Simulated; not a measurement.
**HfPRu (P-62m) under several functionals**

Plane-wave DFT with scalar-relativistic PAW potentials. The same structure was relaxed (cell and atoms, symmetry kept) in separate runs at each level. Whether it is the stable form of this composition wasn't checked. No spin polarisation.

| level | cutoff (eV) | k mesh | V (Å³/atom) | a (Å) | c (Å) |
| --- | --- | --- | --- | --- | --- |
| PBE+D3(BJ) | 420 | 6×6×10 | 14.681 | 6.377 | 3.752 |
| r2SCAN | 500 | 6×6×10 | 14.886 | 6.397 | 3.781 |
| PBE | 420 | 6×6×10 | 15.105 | 6.436 | 3.789 |

Where does PBEsol (420 eV, k mesh 6×6×10) fall?

V (Å³/atom) 14.647, a (Å) 6.369, c (Å) 3.752. Its volume is the smallest of the set. The usual order of volumes, PBEsol < PBE, holds here (14.647, 15.105 Å³/atom). As a rule PBEsol, built on the gradient expansion of slowly varying densities, lies between LDA and PBE; PBE's stronger gradient term for exchange weakens bonds. Adding D3 to PBE changes the volume by -2.8 %; the term is attractive, so it pulls cells in. In metals the pairwise form ignores screening by the conduction electrons and often pulls in too far. r2SCAN lies 1.5 % under PBE in volume.

Spin–orbit coupling is left out, which can shift energies with elements as heavy as these.

Cost: 4 runs of about 38 core-minutes in all, on Arm Neoverse V1 (shared hosts).